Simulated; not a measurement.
# All-electron card of YbAs

```
CELL_PARAMETERS angstrom
0.00000 2.98510 2.98510
2.98510 0.00000 2.98510
2.98510 2.98510 0.00000
ATOMIC_POSITIONS crystal
Yb 0.50000 0.50000 0.50000
As 0.00000 0.00000 0.00000
```

Atoms are numbered in the order listed.

Structure from Materials Project entry mp-600 (possibly hypothetical), not relaxed further.

Where the f shell is localised, expect the real compound to differ from this run without U.

Spin–orbit coupling is left out, though it moves levels of the heavy atoms by tenths of an eV or more.

Levels of theory: DFT, r2SCAN, all-electron LAPW, scalar-relativistic; DFT, r2SCAN, PAW with the program's default frozen-core files, scalar-relativistic.

For LAPW: a Γ-centred 11×11×11 k mesh, Fermi–Dirac smearing of 0.05 eV, basis error target 1 meV/atom, no spin polarisation. PAW takes a cutoff of 500 eV at this cell (files made with PBE, cores remade for this functional). The runs share mesh, smearing and spin set-up. Values come from LAPW unless marked.

```yaml
Density_of_states_at_the_Fermi_level_0.2_eV_bin: 3.52 states/eV per cell
Löwdin_charges_with_0.04_e_of_the_cell_spilling_out_of_the_atomic_basis_so_their_sizes_and_signs_hang_on_that_basis: Yb1 0.27, As2 -0.23 e
Volume_per_atom: 179.5 bohr³
```

Task: Predict this quantity. Bader charges (from the PAW run).

Result: Yb1 +1.59, As2 -1.59 e.

Task: Predict this quantity. Band gap.

Result: none: with an odd electron count and no spin polarisation the bands can't all be full, a metal in this set-up (spin order or a larger cell could open a gap).

Task: Predict this quantity. Pressure at this cell.

Result: -5.26 GPa.

Timing: of two timed runs behind this (inputs of 2 atoms), the shorter took 29 s of wall time and the longer 41 s, on one thread (processor not recorded). The program was a development build.
